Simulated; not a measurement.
## Bi2Rh, relaxation

The command:

```bash
dft run input.yaml --threads 2 --pin off --max-ram 2560MiB --backend cpu --events-out ev --progress --plain --runs-dir out
```

input.yaml:

```yaml
crystal:
  lattice:
    - [6.81973016, 0.0, 0.0]
    - [-1.9347179, 6.84170743, 0.0]
    - [-1.33071211, -2.26866521, 6.6458943]
  atoms:
    - { symbol: Bi, position: [0.24723, 0.68827, 0.00784] }
    - { symbol: Bi, position: [0.75277, 0.31173, 0.99216] }
    - { symbol: Bi, position: [0.23212, 0.16575, 0.95263] }
    - { symbol: Bi, position: [0.76788, 0.83425, 0.04737] }
    - { symbol: Bi, position: [0.27644, 0.06318, 0.48397] }
    - { symbol: Bi, position: [0.72356, 0.93682, 0.51603] }
    - { symbol: Bi, position: [0.25658, 0.54572, 0.46177] }
    - { symbol: Bi, position: [0.74342, 0.45428, 0.53823] }
    - { symbol: Rh, position: [0.45646, 0.90388, 0.78148] }
    - { symbol: Rh, position: [0.54354, 0.09612, 0.21852] }
    - { symbol: Rh, position: [0.45738, 0.46189, 0.78452] }
    - { symbol: Rh, position: [0.54262, 0.53811, 0.21548] }
kpoints:
  mp_grid: { grid: [3, 3, 3], shift: [0.5, 0.5, 0.0] }
magnetization:
  spin_polarized: false
scf:
  occupations: { method: fermi_dirac }
  lower_state_search: "off"
hamiltonian:
  pseudopotentials: { kind: paw }
  xc: r2scan
basis:
  ecutwfc: 500
  fft_grid_basis: typed
relax:
  max_steps: 40
  cell: { p_target: 5.0 }
output:
  forces: true
  stress: true
  eigenvalues: true
  populations: true
  elf: true
  write_potential: true
  volumetric_format: npy
  dos:
    e_range: [-12, 8]
    de: 0.05
    projected: { site_lists: { Bi: [Bi], Rh: [Rh] } }
  bader: false
checkpoint:
  read: saved_state
```

Origin of the cell: a database entry, scaled a little.

The smearing width isn't typed, so it takes its default of 0.1 eV.

The saved state is a converged single point of the same cell.

Steps («new basis» is an SCF on plane waves selected anew at the same cell):

| step | ΔH (meV/atom) | max force component (eV/Å) | P (GPa) | volume (Å³) | SCF iterations | step was |
| --- | --- | --- | --- | --- | --- | --- |
| 1 | 0.0 | 0.558 | -1.67 | 310.09 | 7 | accepted |
| 2 | 10.6 | 1.085 | 14.95 | 269.82 | 9 | rejected |
| 3 | -36.6 | 0.101 | 3.53 | 292.07 | 12 | accepted |
| 4 | -37.9 | 0.067 | 4.96 | 287.02 | 7 | accepted |
| 5 | -38.4 | 0.033 | 4.99 | 287.61 | 8 | accepted |
| 6 | -38.4 | 0.007 | 5.00 | 287.67 | 7 | accepted |
| 7 | -38.4 | 0.005 | 5.00 | 287.62 | 7 | accepted |
| 8 | -38.1 | 0.004 | 4.99 | 287.62 | 7 | new basis |

Step 1, with forces in eV/Å:

```xyz
12
Lattice="6.820 0.000 0.000 -1.935 6.842 0.000 -1.331 -2.269 6.646" Properties=species:S:1:pos:R:3:forces:R:3 pbc="T T T" step=1
Bi    0.344    4.691    0.052    0.525    0.167   -0.011
Bi    3.210   -0.118    6.594   -0.525   -0.167    0.011
Bi   -0.005   -1.027    6.331    0.558    0.156    0.021
Bi    3.560    5.600    0.315   -0.558   -0.156   -0.021
Bi    1.119   -0.666    3.216    0.310    0.070    0.250
Bi    2.435    5.239    3.429   -0.310   -0.070   -0.250
Bi    0.080    2.686    3.069    0.357    0.104    0.321
Bi    3.475    1.887    3.577   -0.357   -0.104   -0.321
Rh    0.324    4.411    5.194   -0.047    0.067    0.006
Rh    3.230    0.162    1.452    0.047   -0.067   -0.006
Rh    1.182    1.380    5.214    0.000   -0.061    0.007
Rh    2.373    3.193    1.432    0.000    0.061   -0.007
```

Step 3, with forces in eV/Å:

```xyz
12
Lattice="6.661 -0.010 -0.003 -1.900 6.722 -0.001 -1.300 -2.228 6.526" Properties=species:S:1:pos:R:3:forces:R:3 pbc="T T T" step=3
Bi    0.316    4.604    0.044    0.083    0.027   -0.002
Bi    3.146   -0.120    6.478   -0.083   -0.027    0.002
Bi   -0.017   -1.012    6.215    0.101    0.037   -0.021
Bi    3.479    5.496    0.306   -0.101   -0.037    0.021
Bi    1.073   -0.667    3.147    0.083    0.014    0.060
Bi    2.389    5.151    3.375   -0.083   -0.014   -0.060
Bi    0.053    2.633    3.006    0.070    0.020    0.045
Bi    3.409    1.852    3.516   -0.070   -0.020   -0.045
Rh    0.302    4.337    5.093   -0.026    0.047   -0.038
Rh    3.160    0.148    1.429    0.026   -0.047    0.038
Rh    1.148    1.344    5.112   -0.026   -0.050   -0.012
Rh    2.314    3.141    1.410    0.026    0.050    0.012
```

Step 4, with forces in eV/Å:

```xyz
12
Lattice="6.627 -0.022 -0.005 -1.902 6.700 -0.018 -1.291 -2.234 6.478" Properties=species:S:1:pos:R:3:forces:R:3 pbc="T T T" step=4
Bi    0.299    4.587    0.049    0.051   -0.012   -0.041
Bi    3.135   -0.143    6.406   -0.051    0.012    0.041
Bi   -0.020   -1.027    6.170    0.038    0.000    0.007
Bi    3.454    5.470    0.285   -0.038    0.000   -0.007
Bi    1.066   -0.694    3.111    0.013    0.019    0.015
Bi    2.368    5.137    3.344   -0.013   -0.019   -0.015
Bi    0.044    2.592    2.945    0.022    0.030    0.039
Bi    3.390    1.851    3.509   -0.022   -0.030   -0.039
Rh    0.271    4.295    5.025    0.041    0.019    0.016
Rh    3.163    0.148    1.429   -0.041   -0.019   -0.016
Rh    1.108    1.307    5.055    0.067    0.034    0.024
Rh    2.326    3.136    1.399   -0.067   -0.034   -0.024
```

Step 5, with forces in eV/Å:

```xyz
12
Lattice="6.624 -0.013 -0.002 -1.892 6.699 -0.001 -1.290 -2.220 6.486" Properties=species:S:1:pos:R:3:forces:R:3 pbc="T T T" step=5
Bi    0.307    4.588    0.035   -0.008    0.001    0.013
Bi    3.135   -0.121    6.448    0.008   -0.001   -0.013
Bi   -0.017   -1.006    6.181   -0.007   -0.006   -0.002
Bi    3.458    5.473    0.302    0.007    0.006    0.002
Bi    1.063   -0.668    3.120    0.005   -0.005    0.005
Bi    2.378    5.135    3.363   -0.005    0.005   -0.005
Bi    0.047    2.621    2.978    0.005    0.010    0.007
Bi    3.395    1.845    3.505   -0.005   -0.010   -0.007
Rh    0.291    4.330    5.053   -0.008   -0.016    0.033
Rh    3.150    0.137    1.429    0.008    0.016   -0.033
Rh    1.133    1.328    5.074   -0.003    0.006    0.023
Rh    2.308    3.139    1.408    0.003   -0.006   -0.023
```

Step 8, with forces in eV/Å:

```xyz
12
Lattice="6.622 -0.010 -0.002 -1.889 6.697 0.000 -1.291 -2.218 6.489" Properties=species:S:1:pos:R:3:forces:R:3 pbc="T T T" step=8
Bi    0.307    4.587    0.041    0.002    0.002    0.002
Bi    3.135   -0.119    6.446   -0.002   -0.002   -0.002
Bi   -0.020   -1.005    6.182    0.003    0.001    0.001
Bi    3.462    5.473    0.305   -0.003   -0.001   -0.001
Bi    1.064   -0.666    3.124    0.002    0.001    0.000
Bi    2.378    5.134    3.363   -0.002   -0.001    0.000
Bi    0.048    2.624    2.982    0.002   -0.001    0.002
Bi    3.394    1.844    3.505   -0.002    0.001   -0.002
Rh    0.293    4.327    5.061    0.000    0.002   -0.002
Rh    3.149    0.141    1.426    0.000   -0.002    0.002
Rh    1.133    1.331    5.080   -0.001   -0.001   -0.004
Rh    2.308    3.137    1.406    0.001    0.001    0.004
```

| Property | Result |
| --- | --- |
| Enthalpy lowered by | 38.1 meV/atom |
| Volume change | -7.25 % |
| Final pressure | 4.99 GPa |
| Relaxation steps listed | 8 |

Caveats: no moments, though an odd count or open d shells may carry them; no spin-orbit coupling, though heavy elements are present; the k mesh is coarse if the cell is a metal; the relaxation held the start's symmetry, so the end may be a saddle point.

Time: 3.9 min on 2 threads of Intel(R) Xeon(R) CPU @ 2.60GHz (Ice Lake), with other jobs on the host, peak memory 1.6 GiB, from a saved density.
